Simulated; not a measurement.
Structure from Materials Project entry mp-2773 (possibly hypothetical), not relaxed further. The listed cell was then made from it by scaling, straining or moving an atom.

An input for BeCo: DFT, LDA, all-electron LAPW, scalar-relativistic.

Command: `dft run input.yaml --threads 1 --pin off --max-ram 3072MiB --backend cpu --events-out ev --progress --plain --runs-dir out` The run took 25 s on 1 thread of Arm Neoverse V2, with other jobs on the host.

```yaml
crystal:
  lattice:
    - [2.5197004146, 0.0, 0.0]
    - [0.0, 2.5197004146, 0.0]
    - [0.0, 0.0, 2.5197004146]
  atoms:
    - { symbol: Be, position: [0.0, 0.0, 0.0] }
    - { symbol: Co, position: [0.5, 0.5, 0.5], spin: -2.0 }
magnetization:
  spin_polarized: true
kpoints:
  mp_grid: { grid: [13, 13, 13] }
scf:
  occupations: { method: fermi_dirac, width: 0.03 }
hamiltonian:
  xc: lda
  pseudopotentials: { kind: all_electron, lapw: { basis_error: 0.0005 } }
output:
  forces: true
  stress: true
  eigenvalues: true
```

Set-up and iterations as logged by the program (the results part is left out, to be predicted):

```
LAPW: plane waves up to 9.206 Å⁻¹, error target 5.0e-4 eV per atom; small_component_spin mean_spin; Be in spheres of 0.922 Å, 4 of its electrons in bands, Dirac shells []; Co in spheres of 1.260 Å, 17 of its electrons in bands, Dirac shells []
Engine: dft
Pseudopotentials: kind: all_electron
Pseudopotential: Be, LAPW, valence charge 4, Koelling and Harmon's equation, gaussian nucleus
Pseudopotential: Co, LAPW, valence charge 17, Koelling and Harmon's equation, gaussian nucleus
Functional definition: SPW92
  exchange = slater_x
  correlation = pw_c
Crystal: 2 atoms, lattice volume = 15.997 Å³
Basis set: ecut = 322.9011439365463 eV, 203 PW (Γ), exchange–correlation at level 2
Bands: 16, of which v1, the nominal top of the filled ones, is band 11 counted from 1 (10 counted from 0)
Symmetry: 48 space group operations
Space group: Pm-3m (ITA 221), of the structure as read, at distance tolerance 2.5e-5 Å
Magnetic group: BNS 221.92 (UNI 1594), of the structure as read, at distance tolerance 2.5e-5 Å
k-points: 84 of 2197
Non-local potential: Be, projectors of the file, none
Non-local potential: Co, projectors of the file, none
Initial density: superposition of atomic densities (chi_scale 0.1, normalization cell)
Starting moments: Σ|m| = 2 μB on 1 of 2 sites
Initial wavefunctions: plane waves of lowest kinetic energy (no species holds an atomic orbital)
Functional: x = slater, c = lda
iter 1 solved again at ethr=4.24e-6 eV; its pass at ethr=1.00e-1 eV (dr2=8.91e-4 eV) is discarded
SCF iter   1: F=—  HF=-38252.611250 eV  |F-HF|=—  |Δ(HF+E_count)|=         —  Δρ=6.03e-2 (↑5.88e-2 ↓6.03e-2)  dr2=9.26e-4  dr2_m=5.20e-1  β_m=0.30  ethr=4.24e-6  ⟨swp⟩=4.2  Hψ=23521  notcnv=0
Mixer restart at iter 1: flushing history
SCF iter   2: F=—  HF=-38252.541602 eV  |F-HF|=—  |Δ(HF+E_count)|=   6.96e-2  Δρ=4.45e-2 (↑4.45e-2 ↓4.29e-2)  dr2=1.61e-3  dr2_m=2.80e-1  β_m=0.65  ethr=4.24e-6  ⟨swp⟩=3.0  Hψ=8710  notcnv=0
SCF iter   3: F=—  HF=-38252.814217 eV  |F-HF|=—  |Δ(HF+E_count)|=   2.73e-1  Δρ=1.78e-2 (↑1.53e-2 ↓1.78e-2)  dr2=1.90e-1  dr2_m=3.50e-4  β_m=0.45  ethr=4.24e-6  ⟨swp⟩=3.9  Hψ=10336  notcnv=0
SCF iter   4: F=—  HF=-38252.435934 eV  |F-HF|=—  |Δ(HF+E_count)|=   3.78e-1  Δρ=2.67e-3 (↑2.67e-3 ↓1.87e-3)  dr2=8.64e-4  dr2_m=6.18e-4  β_m=0.65  ethr=4.24e-6  ⟨swp⟩=3.8  Hψ=10247  notcnv=0
iter 5 solved again at ethr=6.81e-8 eV; its pass at ethr=4.11e-6 eV (dr2=1.43e-5 eV) is discarded
SCF iter   5: F=—  HF=-38252.435401 eV  |F-HF|=—  |Δ(HF+E_count)|=         —  Δρ=4.10e-4 (↑1.79e-4 ↓4.10e-4)  dr2=1.43e-5  dr2_m=1.15e-5  β_m=0.80  ethr=6.81e-8  ⟨swp⟩=2.0  Hψ=12098  notcnv=0
the basis was enlarged: its passes take 713.8 KiB over the memory plan, 2 of 2 planned eigensolver slots
SCF iter   6: F=—  HF=-38252.435521 eV  |F-HF|=—  |Δ(HF+E_count)|=   1.20e-4  Δρ=1.58e-4 (↑1.20e-4 ↓1.58e-4)  dr2=4.73e-7  dr2_m=2.81e-6  β_m=0.89  ethr=6.80e-8  ⟨swp⟩=2.5  Hψ=7166  notcnv=0
SCF iter   7: F=—  HF=-38252.435527 eV  |F-HF|=—  |Δ(HF+E_count)|=   6.39e-6  Δρ=1.94e-5 (↑1.94e-5 ↓1.71e-5)  dr2=3.26e-8  dr2_m=4.18e-8  β_m=0.95  ethr=2.25e-9  ⟨swp⟩=3.0  Hψ=7790  notcnv=0
SCF iter   8: F=—  HF=-38252.435527 eV  |F-HF|=—  |Δ(HF+E_count)|=   2.46e-7  Δρ=2.49e-6 (↑2.49e-6 ↓1.05e-6)  dr2=1.49e-9  dr2_m=2.24e-10  β_m=0.93  ethr=1.55e-10  ⟨swp⟩=2.7  Hψ=7324  notcnv=0
SCF iter   9: F=-38252.435527 eV  HF=-38252.435527 eV  |F-HF|=3.42e-10  |Δ(HF+E_count)|=  1.82e-10  Δρ=5.03e-7 (↑5.03e-7 ↓1.09e-7)  dr2=5.83e-11  dr2_m=7.00e-12  ethr=7.12e-12  ⟨swp⟩=2.4  Hψ=7028  notcnv=0
```

**Question.** What pressure will this run report?

**Answer.** 5.01 GPa (positive in compression).

**Question.** What moment will the cell end with?

**Answer.** -0.35 μB.
